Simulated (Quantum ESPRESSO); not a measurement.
# HgTe (Coloradoite) (F-43m) in Quantum ESPRESSO: further runs

The runs below take HgTe (Coloradoite) through band structure, single point, equation of state, with PBE, LDA.

Program: Quantum ESPRESSO 7.5. These are calculated values, not measurements. Logs are shortened: lines on timing, memory, paths and dates and some standing lists are left out, and cuts for length are marked.

**Measured values to compare with.**

From a printed reference work, monograph, for a bulk crystal of HgTe: bulk modulus 43 GPa.

The results are compared with them further down.

## Step 1: The crystal as given

Symmetry: F-43m, No. 216, cubic system. Conventional cell: a = 6.429 Å, b = 6.429 Å, c = 6.429 Å, α = 90.00°, β = 90.00°, γ = 90.00°. Hg (site symmetry -43m) is surrounded by 4 Te at 2.78 Å. Te (site symmetry -43m) has 4 Hg at 2.78 Å as nearest neighbours.

## Step 2: Band structure, PBE, spin-orbit coupling, no magnetisation

Contents of pw.in:

```
&CONTROL
  calculation = 'scf'
  prefix = 'pwscf'
  outdir = './tmp'
  pseudo_dir = './pseudo'
  tprnfor = .true.
  tstress = .true.
  disk_io = 'low'
/
&SYSTEM
  ibrav = 0
  nat = 2
  ntyp = 2
  ecutwfc = 80
  nbnd = 52
  occupations = 'smearing'
  smearing = 'fd'
  degauss = 0.00367493
  noncolin = .true.
  lspinorb = .true.
/
&ELECTRONS
  conv_thr = 4d-10
  electron_maxstep = 120
  mixing_beta = 0.5
/
ATOMIC_SPECIES
Hg   200.5920 Hg.upf
Te   127.6000 Te.upf
CELL_PARAMETERS angstrom
   0.0000000000    3.2145000000    3.2145000000
   3.2145000000    0.0000000000    3.2145000000
   3.2145000000    3.2145000000    0.0000000000
ATOMIC_POSITIONS angstrom
Hg     0.0000000000    0.0000000000    0.0000000000
Te     4.8217500000    4.8217500000    4.8217500000
K_POINTS automatic
7 7 7 0 0 0
```

Contents of bands.in:

```
&CONTROL
  calculation = 'bands'
  prefix = 'pwscf'
  outdir = './tmp'
  pseudo_dir = './pseudo'
  disk_io = 'low'
  verbosity = 'high'
/
&SYSTEM
  ibrav = 0
  nat = 2
  ntyp = 2
  ecutwfc = 80
  nbnd = 52
  occupations = 'smearing'
  smearing = 'fd'
  degauss = 0.00367493
  noncolin = .true.
  lspinorb = .true.
/
&ELECTRONS
  conv_thr = 1d-08
  electron_maxstep = 120
  mixing_beta = 0.5
  diago_full_acc = .true.
/
ATOMIC_SPECIES
Hg   200.5920 Hg.upf
Te   127.6000 Te.upf
CELL_PARAMETERS angstrom
   0.0000000000    3.2145000000    3.2145000000
   3.2145000000    0.0000000000    3.2145000000
   3.2145000000    3.2145000000    0.0000000000
ATOMIC_POSITIONS angstrom
Hg     0.0000000000    0.0000000000    0.0000000000
Te     4.8217500000    4.8217500000    4.8217500000
K_POINTS crystal
60
 0.0000000000  0.0000000000  0.0000000000 1
 0.0625000000  0.0000000000  0.0625000000 1
 0.1250000000  0.0000000000  0.1250000000 1
 0.1875000000  0.0000000000  0.1875000000 1
 0.2500000000  0.0000000000  0.2500000000 1
 0.3125000000  0.0000000000  0.3125000000 1
 0.3750000000  0.0000000000  0.3750000000 1
 0.4375000000  0.0000000000  0.4375000000 1
 0.5000000000  0.0000000000  0.5000000000 1
 0.5000000000  0.0625000000  0.5625000000 1
 0.5000000000  0.1250000000  0.6250000000 1
 0.5000000000  0.1875000000  0.6875000000 1
 0.5000000000  0.2500000000  0.7500000000 1
 0.4375000000  0.3125000000  0.7500000000 1
 0.3750000000  0.3750000000  0.7500000000 1
 0.3375000000  0.3375000000  0.6750000000 1
 0.3000000000  0.3000000000  0.6000000000 1
 0.2625000000  0.2625000000  0.5250000000 1
 0.2250000000  0.2250000000  0.4500000000 1
 0.1875000000  0.1875000000  0.3750000000 1
 0.1500000000  0.1500000000  0.3000000000 1
 0.1125000000  0.1125000000  0.2250000000 1
 0.0750000000  0.0750000000  0.1500000000 1
 0.0375000000  0.0375000000  0.0750000000 1
 0.0000000000  0.0000000000  0.0000000000 1
 0.0625000000  0.0625000000  0.0625000000 1
 0.1250000000  0.1250000000  0.1250000000 1
 0.1875000000  0.1875000000  0.1875000000 1
 0.2500000000  0.2500000000  0.2500000000 1
 0.3125000000  0.3125000000  0.3125000000 1
 0.3750000000  0.3750000000  0.3750000000 1
 0.4375000000  0.4375000000  0.4375000000 1
 0.5000000000  0.5000000000  0.5000000000 1
 0.5250000000  0.4500000000  0.5250000000 1
 0.5500000000  0.4000000000  0.5500000000 1
 0.5750000000  0.3500000000  0.5750000000 1
 0.6000000000  0.3000000000  0.6000000000 1
 0.6250000000  0.2500000000  0.6250000000 1
 0.5833333333  0.2500000000  0.6666666667 1
 0.5416666667  0.2500000000  0.7083333333 1
 0.5000000000  0.2500000000  0.7500000000 1
 0.5000000000  0.2857142857  0.7142857143 1
 0.5000000000  0.3214285714  0.6785714286 1
 0.5000000000  0.3571428571  0.6428571429 1
 0.5000000000  0.3928571429  0.6071428571 1
 0.5000000000  0.4285714286  0.5714285714 1
 0.5000000000  0.4642857143  0.5357142857 1
 0.5000000000  0.5000000000  0.5000000000 1
 0.4821428571  0.4821428571  0.5357142857 1
 0.4642857143  0.4642857143  0.5714285714 1
 0.4464285714  0.4464285714  0.6071428571 1
 0.4285714286  0.4285714286  0.6428571429 1
 0.4107142857  0.4107142857  0.6785714286 1
 0.3928571429  0.3928571429  0.7142857143 1
 0.3750000000  0.3750000000  0.7500000000 1
 0.6250000000  0.2500000000  0.6250000000 1
 0.5937500000  0.1875000000  0.5937500000 1
 0.5625000000  0.1250000000  0.5625000000 1
 0.5312500000  0.0625000000  0.5312500000 1
 0.5000000000  0.0000000000  0.5000000000 1
```

Potentials or basis: PseudoDojo 0.4 FR PBE standard.

On the command line:

```
OMP_NUM_THREADS=1 pw.x -in pw.in > pw.out
OMP_NUM_THREADS=1 pw.x -in bands.in > bands.out
```

pw.out:

```text
This program is part of the open-source Quantum ESPRESSO suite
     for quantum simulation of materials; please cite
         "P. Giannozzi et al., J. Phys.:Condens. Matter 21 395502 (2009);
         "P. Giannozzi et al., J. Phys.:Condens. Matter 29 465901 (2017);
         "P. Giannozzi et al., J. Chem. Phys. 152 154105 (2020);
     in publications or presentations arising from this work. More details at

     Message from routine setup:
     using ibrav=0 with symmetry is DISCOURAGED, use correct ibrav instead

     G-vector sticks info
     --------------------
     sticks:   dense  smooth     PW     G-vecs:    dense   smooth      PW
     Sum        1639    1639    463                43599    43599    6615

     Using Slab Decomposition

     bravais-lattice index     =            0
     lattice parameter (alat)  =       8.5907  a.u.
     unit-cell volume          =     448.2981 (a.u.)^3
     number of atoms/cell      =            2
     number of atomic types    =            2
     number of electrons       =        36.00
     number of Kohn-Sham states=           52
     kinetic-energy cutoff     =      80.0000  Ry
     charge density cutoff     =     320.0000  Ry
     scf convergence threshold =      4.0E-10
     mixing beta               =       0.5000
     number of iterations used =            8  plain     mixing
     Exchange-correlation= PBE
                           (   1   4   3   4   0   0   0)
     Non magnetic calculation with spin-orbit

     celldm(1)=   8.590675  celldm(2)=   0.000000  celldm(3)=   0.000000
     celldm(4)=   0.000000  celldm(5)=   0.000000  celldm(6)=   0.000000

     crystal axes: (cart. coord. in units of alat)
               a(1) = (   0.000000   0.707107   0.707107 )
               a(2) = (   0.707107   0.000000   0.707107 )
               a(3) = (   0.707107   0.707107   0.000000 )

     reciprocal axes: (cart. coord. in units 2 pi/alat)
               b(1) = ( -0.707107  0.707107  0.707107 )
               b(2) = (  0.707107 -0.707107  0.707107 )
               b(3) = (  0.707107  0.707107 -0.707107 )

     PseudoPot. # 1 for Hg read from file:
     Hg.upf
     Pseudo is Norm-conserving + core correction, Zval = 20.0
     Generated using ONCVPSP code by D. R. Hamann
     Using radial grid of 1246 points, 12 beta functions with:
                l(1) =   0
                l(2) =   0
                l(3) =   1
                l(4) =   1
                l(5) =   1
                l(6) =   1
                l(7) =   2
                l(8) =   2
                l(9) =   2
               l(10) =   2
               l(11) =   3
               l(12) =   3

     PseudoPot. # 2 for Te read from file:
     Te.upf
     Pseudo is Norm-conserving + core correction, Zval = 16.0
     Generated using ONCVPSP code by D. R. Hamann
     Using radial grid of 1324 points, 10 beta functions with:
                l(1) =   0
                l(2) =   0
                l(3) =   1
                l(4) =   1
                l(5) =   1
                l(6) =   1
                l(7) =   2
                l(8) =   2
                l(9) =   2
               l(10) =   2

     atomic species   valence    mass     pseudopotential
     Hg               20.00   200.59200     Hg( 1.00)
     Te               16.00   127.60000     Te( 1.00)

     24 Sym. Ops. (no inversion) found

   Cartesian axes

     site n.     atom                  positions (alat units)
         1        Hg     tau(   1) = (   0.0000000   0.0000000   0.0000000  )
         2        Te     tau(   2) = (   1.0606602   1.0606602   1.0606602  )

     number of k points=    20  Fermi-Dirac smearing, width (Ry)=  0.0037
                       cart. coord. in units 2pi/alat
        k(    1) = (   0.0000000   0.0000000   0.0000000), wk =   0.0029155
        k(    2) = (   0.1010153   0.1010153  -0.1010153), wk =   0.0233236
        k(    3) = (   0.2020305   0.2020305  -0.2020305), wk =   0.0233236
        k(    4) = (   0.3030458   0.3030458  -0.3030458), wk =   0.0233236
[... 47 lines left out ...]
     8.6202   8.6202   9.1377   9.2214   9.9192   9.9192  12.8724  12.8724
    13.6444  13.6444  14.0123  14.0123  16.8078  16.8078  17.8351  17.9107
    17.9107  17.9812  18.6437  18.6437
[... 123 lines left out ...]
  -105.6757-105.6757 -67.6649 -67.6649 -49.3952 -49.3952 -49.3951 -49.3951
   -28.5210 -28.5210 -28.5207 -28.5207 -27.0595 -27.0595 -27.0545 -27.0545
   -27.0543 -27.0543  -2.2107  -2.2107   1.0130   1.0130   1.3295   1.3295
     2.4671   2.4671   2.8504   2.8504   3.1440   3.1440   4.0679   4.0679
     6.7748   6.7748   6.9384   6.9384  11.0660  11.0660  11.6806  11.6806
    16.9624  16.9624  17.3436  17.3436  17.9073  17.9073  19.4813  19.4813
    20.9877  20.9877  21.4698  21.4698

          k =-0.0000-0.6061 0.6061 (  5416 PWs)   bands (ev):

  -105.6757-105.6757 -67.6649 -67.6649 -49.3952 -49.3952 -49.3951 -49.3951
   -28.5211 -28.5209 -28.5208 -28.5206 -27.0595 -27.0594 -27.0546 -27.0545
   -27.0543 -27.0543  -2.1734  -2.1685   1.0014   1.0671   1.2389   1.4886
     2.4783   2.5798   2.7862   2.9431   3.2733   3.3584   3.6512   3.7471
     6.4095   6.4154   6.9196   6.9334  11.1959  11.3369  12.1317  12.2248
    16.5257  16.5908  17.1568  17.2456  17.5122  18.1148  19.4936  19.5758
    20.6611  21.0006  21.2007  21.2212

          k = 0.4041 0.2020 0.0000 (  5418 PWs)   bands (ev):

  -105.6757-105.6757 -67.6649 -67.6649 -49.3951 -49.3951 -49.3950 -49.3950
   -28.5210 -28.5209 -28.5208 -28.5206 -27.0597 -27.0595 -27.0546 -27.0545
   -27.0544 -27.0542  -2.4313  -2.4289   0.9564   1.0157   1.0741   1.2489
     2.4478   2.4709   2.7094   2.8405   2.8640   2.9769   4.8864   4.9835
     6.9152   6.9987   7.7897   7.9010  11.3004  11.5736  12.6587  13.0363
    14.2242  14.4566  15.4720  15.8237  17.0416  17.1395  19.2734  19.4600
    19.6999  19.7945  20.2616  20.3269

          k =-0.2020-0.4041 0.6061 (  5429 PWs)   bands (ev):

  -105.6757-105.6757 -67.6649 -67.6649 -49.3952 -49.3951 -49.3951 -49.3951
   -28.5210 -28.5210 -28.5208 -28.5206 -27.0596 -27.0594 -27.0547 -27.0546
   -27.0543 -27.0542  -2.2755  -2.2701   0.9942   1.0229   1.1594   1.4487
     2.5282   2.5589   2.8264   2.9079   3.0550   3.1140   3.8966   4.1079
     6.4501   6.5223   7.4257   7.5019  11.4991  11.7339  13.3894  13.6057
    14.2674  14.6058  16.0099  16.4451  17.0643  17.4465  18.9833  19.2504
    19.7212  19.9147  20.7263  21.0212

          k =-0.1010-0.5051 0.7071 (  5424 PWs)   bands (ev):

  -105.6757-105.6757 -67.6649 -67.6649 -49.3952 -49.3952 -49.3951 -49.3951
   -28.5210 -28.5209 -28.5208 -28.5206 -27.0596 -27.0593 -27.0546 -27.0545
   -27.0544 -27.0543  -2.2062  -2.2002   1.0067   1.0730   1.1688   1.4817
     2.5066   2.6078   2.7428   2.9352   3.1457   3.2175   3.8535   3.9987
     6.4049   6.5613   6.7889   6.9071  11.5916  11.8755  12.4305  12.6531
    15.0560  15.4251  16.6083  16.9754  17.7104  18.1633  19.8159  20.0294
    20.3436  20.5586  20.9832  21.3384

          k = 0.0000-0.4041 0.6061 (  5402 PWs)   bands (ev):

  -105.6757-105.6757 -67.6649 -67.6649 -49.3952 -49.3951 -49.3951 -49.3951
   -28.5210 -28.5210 -28.5208 -28.5206 -27.0596 -27.0593 -27.0546 -27.0544
   -27.0544 -27.0543  -2.1897  -2.1819   1.0281   1.0919   1.1273   1.5420
     2.5432   2.6517   2.8333   2.9468   3.2017   3.3562   3.5459   3.8259
     6.1102   6.2141   6.9069   6.9487  11.8372  12.1253  13.4713  13.6478
    14.5577  14.9549  15.6496  15.8860  17.6041  18.0954  19.3122  19.3848
    20.8316  21.2124  21.3128  21.4577

     the Fermi energy is     9.4192 ev

!    total energy              =    -543.36542393 Ry
     estimated scf accuracy    <          2.8E-10 Ry
     smearing contrib. (-TS)   =      -0.00003994 Ry
     internal energy E=F+TS    =    -543.36538399 Ry

     The total energy is F=E-TS. E is the sum of the following terms:
     one-electron contribution =    -312.28400050 Ry
     hartree contribution      =     163.34169256 Ry
     xc contribution           =    -104.61368706 Ry
     ewald contribution        =    -289.80938899 Ry

     convergence has been achieved in   9 iterations

     Forces acting on atoms (cartesian axes, Ry/au):

     atom    1 type  1   force =    -0.00000000   -0.00000000    0.00000000
     atom    2 type  2   force =     0.00000000    0.00000000   -0.00000000

     Total force =     0.000000     Total SCF correction =     0.000000

     Computing stress (Cartesian axis) and pressure

          total   stress  (Ry/bohr**3)                   (kbar)     P=       42.28
   0.00028740  -0.00000000  -0.00000000           42.28       -0.00       -0.00
  -0.00000000   0.00028740  -0.00000000           -0.00       42.28       -0.00
  -0.00000000  -0.00000000   0.00028740           -0.00       -0.00       42.28

=------------------------------------------------------------------------------=
   JOB DONE.
=------------------------------------------------------------------------------=
```

It took 12 min on 1 thread of Arm Neoverse V1, shared host; peak memory 0.6 GiB.

Results:

```yaml
Free_energy: -7392.8632 eV
Pressure: 4.2 GPa
Band_gap_on_the_k_mesh: none (metal or under the smearing width)
```

Levels at the corners of the path, in eV from the Fermi level:
```csv
point,band 33,band 34,band 35,band 36,band 37,band 38,band 39,band 40
Γ,-0.79,-0.79,-0.01,-0.01,-0.01,-0.01,3.05,3.05
X,-2.74,-2.74,-2.57,-2.57,1.65,1.65,2.17,2.17
W,-3.21,-2.96,-2.91,-2.82,2.67,3.10,4.31,4.37
K,-3.31,-3.29,-2.25,-2.22,1.89,2.05,3.69,3.77
Γ,-0.79,-0.79,-0.01,-0.01,-0.01,-0.01,3.05,3.05
L,-1.58,-1.58,-1.03,-1.03,0.43,0.43,4.46,4.46
U,-3.31,-3.29,-2.25,-2.22,1.89,2.05,3.69,3.77
W,-3.21,-2.96,-2.91,-2.82,2.67,3.10,4.31,4.37
L,-1.58,-1.58,-1.03,-1.03,0.43,0.43,4.46,4.46
K,-3.31,-3.29,-2.25,-2.22,1.89,2.05,3.69,3.77
U,-3.31,-3.29,-2.25,-2.22,1.89,2.05,3.69,3.77
X,-2.74,-2.74,-2.57,-2.57,1.65,1.65,2.17,2.17
```

## Step 3: Single point, LDA, 31.22 Å³/atom

Contents of pw.in:

```
&CONTROL
  calculation = 'scf'
  prefix = 'pwscf'
  outdir = './tmp'
  pseudo_dir = './pseudo'
  tprnfor = .true.
  tstress = .true.
  disk_io = 'nowf'
/
&SYSTEM
  ibrav = 0
  nat = 2
  ntyp = 2
  ecutwfc = 80
  nbnd = 26
  occupations = 'smearing'
  smearing = 'fd'
  degauss = 0.00367493
/
&ELECTRONS
  conv_thr = 4d-10
  electron_maxstep = 120
  mixing_beta = 0.5
/
ATOMIC_SPECIES
Hg   200.5920 Hg.upf
Te   127.6000 Te.upf
CELL_PARAMETERS angstrom
   0.0000000000    3.1488795465    3.1488795465
   3.1488795465    0.0000000000    3.1488795465
   3.1488795465    3.1488795465    0.0000000000
ATOMIC_POSITIONS crystal
Hg     0.0000000000    0.0000000000    0.0000000000
Te     0.7500000000    0.7500000000    0.7500000000
K_POINTS automatic
7 7 7 0 0 0
```

Potentials or basis: PseudoDojo 0.4.1 SR LDA standard.

On the command line:

```
OMP_NUM_THREADS=1 pw.x -in pw.in > pw.out
```

Run time: 46 s. Hardware: 1 thread of Arm Neoverse V1, shared host; peak memory 0.13 GiB.

The run converged. Its results:

```
Free energy            : -7384.0702 eV
Pressure               : 3.7 GPa
Band gap on the k mesh : none (metal or under the smearing width)
```

(Continued in part 2 of 2.)
